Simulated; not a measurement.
**InBi under changes of volume**

One of the cells (29.752 Å³/atom); the others are scaled copies at fixed shape and fractional positions:

```
Bi In
1.0
     4.95890    0.00000    0.00000
     0.00000    4.95890    0.00000
     0.00000    0.00000    4.83960
Bi In
2 2
Direct
  0.50000 0.00000 0.60820
  0.00000 0.50000 0.39180
  0.50000 0.50000 0.00000
  0.00000 0.00000 0.00000
```

```yaml
Program: an electronic-structure code
Functional: r2SCAN
Potentials_or_basis: built-in PAW
Cutoff: "500 eV (not typed: the program's choice for these potentials)"
k_mesh: 6 × 6 × 6
Occupations: fermi-dirac, width 0.05 eV
Spin: no spin polarisation
```

```tsv
volume (Å³/atom)	energy over the lowest point (meV/atom)	pressure (GPa)	largest force (eV/Å)
27.967	?	?	?
28.562	15.76	3.2	0.124
29.157	6.34	1.9	0.191
29.752	1.25	0.8	0.253
30.347	0.00	-0.1	0.308
30.942	2.17	-1.0	0.359
31.537	7.39	-1.8	0.405
```

Problem. What does the run at 27.967 Å³/atom give?

Solution. Energy over the lowest point 30.02 meV/atom; pressure 4.6 GPa; largest force 0.049 eV/Å.

Worked out: A Birch-Murnaghan fit of order 3 (a polynomial in V^(-2/3)) to the other rows has its minimum at 30.26 Å³/atom with B0 = V·E''(V) = 48 GPa and B' = 4.9 at fixed shape and positions, which overstates the stiffness. It gives 30.04 meV/atom at 27.967 Å³/atom, against the run's 30.02, and -dE/dV = 4.6 GPa, against 4.6.

Energies are extrapolated to zero smearing.

Caveats: the PAW data sets come from PBE, with cores solved anew for the run's functional, which leaves a small shift of forces and pressure.

Timing: 7 timed runs behind this (r2SCAN single point; inputs of 4 atoms) took 5 to 6.7 s of wall time each (median 5.5 s), on 2 threads of Intel Xeon Platinum 8581C (Emerald Rapids). Launch command: `dft run input.yaml --threads 2 --pin off --max-ram 5120MiB --backend cpu --events-out ev --progress --plain --runs-dir out`. The hosts were shared, so the times are rough. The program was a development build.
